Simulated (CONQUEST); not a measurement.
Crystal: BP.

```xyz
4
Lattice="3.2089 0.0000 0.0000 0.0000 3.2089 0.0000 0.0000 0.0000 4.5380" Properties=species:S:1:pos:R:3 pbc="T T T"
P     0.0000    1.6044    1.1345
P     1.6044    0.0000    3.4035
B     0.0000    0.0000    0.0000
B     1.6044    1.6044    2.2690
```

- Program: CONQUEST 1.3
- Task: single point
- Functional: PBE
- Potentials or basis: PseudoDojo NC PBE, DZP, grid cutoff 120 Ha
- k mesh: 8 × 8 × 6
- Occupations: fermi-dirac, width 0.05 eV
- Spin: no spin polarisation

On this cell: pressure 3.6 GPa; largest force zero by symmetry; band gap on the k mesh 1.23 eV.

The same run follows on a disturbed copy (atoms moved at random, drawn with an rms of 0.05 Å):

```
CELL_PARAMETERS angstrom
3.20885 0.00000 0.00000
0.00000 3.20885 0.00000
0.00000 0.00000 4.53800
ATOMIC_POSITIONS crystal
P 0.49849 0.99955 0.75510
P 0.99849 0.49955 0.25510
B 0.49720 0.49063 0.49967
B 0.99720 0.99063 0.99967
```

What does the disturbed cell give?

The energy moves by +6.7 meV/atom; pressure 3.7 GPa; largest force 0.690 eV/Å; band gap on the k mesh 0.88 eV.

Forces on the atoms (eV/Å):
```
P   -0.087 -0.513 -0.453
P   -0.087 -0.513 -0.453
B    0.084  0.511  0.453
B    0.084  0.511  0.453
```

Caveats: the box holds several primitive cells, so bands are folded and the points are those of the box's own zone; the basis of atomic orbitals isn't converged, which shifts pressures, moduli and gaps.

A k mesh can miss the band edges.

Timing: of two timed runs behind this (PBE single point), the shorter took 1.8 min of wall time and the longer 2.1 min, on one thread of Intel Xeon Platinum 8259CL (Skylake/Cascade Lake). Launch command: `Conquest`. The hosts were shared, so the times are rough.
